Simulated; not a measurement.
CsO: a sublattice moved along a line

All numbers below come from DFT r2SCAN, scalar-relativistic, plane waves, PAW. Settings: plane waves to 500 eV, k-mesh 8×8×8 (Γ-centred), Gaussian smearing 0.05 eV. No spin polarisation. Energies are free energies at this smearing, counted from the undisturbed cell; pressure is positive in compression.

Reference structure (as given, not relaxed at this level; it stands at -0.6 GPa, and it needn't be the usual structure):

```xyz
4
Lattice="-2.1610 3.2150 3.7585 2.1610 -3.2150 3.7585 2.1610 3.2150 -3.7585" Properties=species:S:1:pos:R:3 pbc="T T T"
Cs    0.0000    0.0000    1.8793
Cs    0.0000    0.0000    5.6378
O     0.0000    3.9866    0.0000
O     0.0000    2.4434    0.0000
```

Every Cs atom is moved by x along the Cartesian unit vector (0.000, 0.000, 1.000); the cell and all other atoms stay fixed.

x (Å), ΔE (meV/cell) and a bar:
```
  -0.5000      399.8 ##############################
  -0.2500       94.6 #######
   0.0000        0.0
   0.0625        5.8
   0.1250       23.3 ##
   0.1875       52.7 ####
   0.3125      149.6 ###########
   0.3750      218.2 ################
   0.4375      301.4 #######################
```

By symmetry 0.5000 repeats -0.5000, -0.3750 repeats 0.3750, 0.2500 repeats -0.2500, -0.1250 repeats 0.1250 in energy, with the opposite slope along the path.

Cost: 9 runs of about 6.5 core-minutes in all, on Arm Neoverse V1 (shared hosts).